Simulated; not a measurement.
A 9-atom cell of CsBe2BO3F2 from a published structure, relaxed with r2SCAN. It is trigonal, R32 (No. 155); a = 4.459 Å, c = 21.345 Å in the conventional setting, 13.61 Å³ an atom. Cs has 6 F at 2.97 Å; Be has 1 F at 1.53 Å and 3 O at 1.64 Å; B has 3 O at 1.37 Å; O has 1 B at 1.37 Å and 2 Be at 1.64 Å; F has 1 Be at 1.53 Å and 3 Cs at 2.97 Å.

```cif
data_structure
_symmetry_space_group_name_H-M 'R32:H'
_symmetry_Int_Tables_number 155
_cell_length_a 4.4589
_cell_length_b 4.4589
_cell_length_c 21.3448
_cell_angle_alpha 90.000
_cell_angle_beta 90.000
_cell_angle_gamma 120.000
_cell_volume 367.51
loop_
_atom_site_label
_atom_site_type_symbol
_atom_site_symmetry_multiplicity
_atom_site_Wyckoff_symbol
_atom_site_fract_x
_atom_site_fract_y
_atom_site_fract_z
_atom_site_occupancy
Cs1 Cs 3 a 0.00000 0.00000 0.00000 1
Be1 Be 6 c 0.33333 0.66667 0.85918 1
B1 B 3 b 0.66667 0.33333 0.83333 1
O1 O 9 e 0.35876 0.02543 0.83333 1
F1 F 6 c 0.33333 0.66667 0.93094 1
```

The questions ask for values computed with a plane-wave code on this geometry. No magnetic order; the structure comes from an open crystallographic database, the properties from the calculation.

(1) Is there a gap with r2SCAN, and of what kind?

(2) Estimate the gap with PBE+SOC on 6×6×6.

(3) Estimate the gap with HSE06 on 4×4×4.

(4) Estimate the gap with PBE0 on 4×4×4.

(5) What do these levels agree on?

Answers

(1) r2SCAN gives an indirect gap of 6.68 eV, from Γ–T (0.75 of the way from Γ) to Γ; the least direct gap is 6.70 eV at Γ. Least and direct gap differ so little that the kind isn't settled.

(2) With PBE+SOC the valence top lies at Γ–T (0.75 of the way from Γ) and the conduction bottom at Γ, 6.12 eV higher; the smallest vertical gap, at Γ, is 6.14 eV. The gap differs by -0.56 eV from r2SCAN's.

(3) HSE06 gives an indirect gap of 7.83 eV, from Γ–T (0.75 of the way from Γ) to Γ; the least direct gap is 7.84 eV at Γ. Least and direct gap differ so little that the kind isn't settled. The gap differs by +1.15 eV from r2SCAN's.

(4) With PBE0 the valence top lies at Γ–T (0.75 of the way from Γ) and the conduction bottom at Γ, 8.59 eV higher; the smallest vertical gap, at Γ, is 8.61 eV. Least and direct gap differ so little that the kind isn't settled. The gap differs by +1.91 eV from r2SCAN's.

(5) Direct and least gap lie within 0.04 eV at some levels, so the kind of gap isn't settled.

Only the levels marked +SOC include spin-orbit coupling.

Where an edge lies off the special points, it is a point of the mesh or the k point where a search put PBE's edge or least direct gap, reused for the other functionals, whose own edges may lie a little apart.

PBE's own run along the path (6.13 eV) came before the search for the edges and missed one, so it isn't listed.

Timing: 7 timed runs behind this (inputs of 9 atoms) took 10 s to 1.7 min of wall time each (median 45 s), on 2 threads of AMD EPYC 7R13 (Zen 3), plus one NVIDIA H100 GPU for 3 of the runs. Of these: PBE band structure, 10 s on 2 threads; r2SCAN single point, 14 s on 2 threads; PBE relaxation, 45 s on 2 threads; r2SCAN relaxation, 56 s on 2 threads; HSE06 single point, 73 s on one NVIDIA H100 GPU, with 2 threads; PBE0 single point, 1.7 min on one NVIDIA H100 GPU, with 2 threads. This isn't a like-for-like benchmark. The hosts were shared, so the times are rough. The program was a development build.
